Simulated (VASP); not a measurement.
Crystal: ScS.

```
CELL_PARAMETERS angstrom
0.00000 2.58300 2.58300
2.58300 0.00000 2.58300
2.58300 2.58300 0.00000
ATOMIC_POSITIONS crystal
Sc 0.50000 0.50000 0.50000
S 0.00000 0.00000 0.00000
```

| Quantity | Value |
| --- | --- |
| Program | VASP 6.6.1 |
| Task | relaxation of cell and atoms |
| Functional | LDA |
| Potentials or basis | VASP PAW LDA potentials, release 64 (Sc_sv, S) |
| Cutoff | 350 eV |
| k mesh | 8 × 8 × 8 |
| Occupations | gaussian, width 0.1 eV |
| Spin | no spin polarisation |

At the start: pressure -4.0 GPa; volume 17.23 Å³/atom.

Q: How do energy, volume and symmetry change on relaxing?

A: Over 3 steps the energy falls by 7.9 meV/atom and the volume is 16.62 Å³/atom (-3.5 %); space group Fm-3m (No. 225, to 0.05 Å).

The path:
| step | energy change (eV) | largest force (eV/Å) | pressure (GPa) | volume (Å³) |
| --- | --- | --- | --- | --- |
| 1 | 0.0000 | 0.0000 | -4.00 | 34.47 |
| 2 | -0.0066 | 0.0000 | 3.41 | 32.36 |
| 3 | -0.0157 | 0.0000 | -0.01 | 33.25 |

Final structure:
```xyz
2
Lattice="0.0000 2.5522 2.5522 2.5522 0.0000 2.5522 2.5522 2.5522 0.0000" Properties=species:S:1:pos:R:3 pbc="T T T"
Sc    2.5522    2.5522    2.5522
S     0.0000    0.0000    0.0000
```

Run time: the LDA cell relaxation behind this (2 atoms in its input) needed 6.4 s on one MPI rank of Intel Xeon 6975P-C (Granite Rapids). Launch command: `mpirun -np 1 vasp_std > vasp.out`. The host was shared, so the time is rough.
